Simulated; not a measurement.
A first try at a phonon calculation by linear response of S, space group Fm-3m, using the program through its Python package.

`s_dfpt.py`
```python
# -*- coding: utf-8 -*-
"""DFPT phonons of S."""

from pathlib import Path

import dft as az
import numpy as np


def main():
    structure = (
        az.Lattice.of([0.0, 1.99435, 1.99435], [1.99435, 0.0, 1.99435], [1.99435, 1.99435, 0.0])
        .atom("Xx", [0.0, 0.0, 0.0])
    )

    calc = (
        structure.calculation()
        .functional("PBEsol")
        .basis(31 * az.Ry)
        .occupations("fermi_dirac", width=100 * az.meV)
        .kpoints(14, 14, 14)
        .phonons("dfpt", points=[(0, 0, 0), (0.5, 0.5, 0), (0.5, 0.5, 0.5)])
    )
    outcome = calc.run(threads=1, backend="cpu", runs_dir="runs")
    ph = outcome.phonons

    for q in ph.qpoints:
        thz = np.asarray(q.omega_inv_cm) / 33.35641
        print("q = ({:.2f}, {:.2f}, {:.2f})".format(*q.q_frac), np.round(thz, 2) + 0.0, "THz")


if __name__ == "__main__":
    main()
```

Running `python s_dfpt.py` prints:
```text
Traceback (most recent call last):
  File "s_dfpt.py", line 33, in <module>
    main()
    ~~~~^^
  File "s_dfpt.py", line 13, in main
    .atom("Xx", [0.0, 0.0, 0.0])
     ~~~~^^^^^^^^^^^^^^^^^^^^^^^
  ...
dft.errors.InputError: .atom('Xx'): `Xx` is not an element symbol (H … Og, case-exact)
```
(Library frames cut from the traceback.)

Find the fault and give the corrected script.

The fault: the element symbol isn't valid. The change:

```diff
--- before
+++ after
@@ -12,3 +12,3 @@
         az.Lattice.of([0.0, 1.99435, 1.99435], [1.99435, 0.0, 1.99435], [1.99435, 1.99435, 0.0])
-        .atom("Xx", [0.0, 0.0, 0.0])
+        .atom("S", [0.0, 0.0, 0.0])
     )
```

The mended script runs so:

```console
$ python s_dfpt.py
q = (0.00, 0.00, 0.00) [0. 0. 0.] THz
q = (0.50, 0.50, 0.00) [-5.97 -3.21 -3.21] THz
q = (0.50, 0.50, 0.50) [-4.92 -4.92 -4.71] THz
```

Reading the output:
- The cell isn't relaxed first, so the values belong to this volume.
- A negative frequency stands for an imaginary mode.
- This isn't the structure that S takes at ambient conditions.
- The structure is taken as given; imaginary modes can come from an unrelaxed or unstable start. Phonons of metals also depend on mesh and smearing.
- Run time: 14 s on 1 thread of Intel(R) Xeon(R) Platinum 8488C (Sapphire Rapids), with other jobs on the host, peak memory 0.58 GiB.

(A comment or docstring line of the script was reworded after the run, the code is as it ran; lines on the test bed's own set-up are left out of the output.)
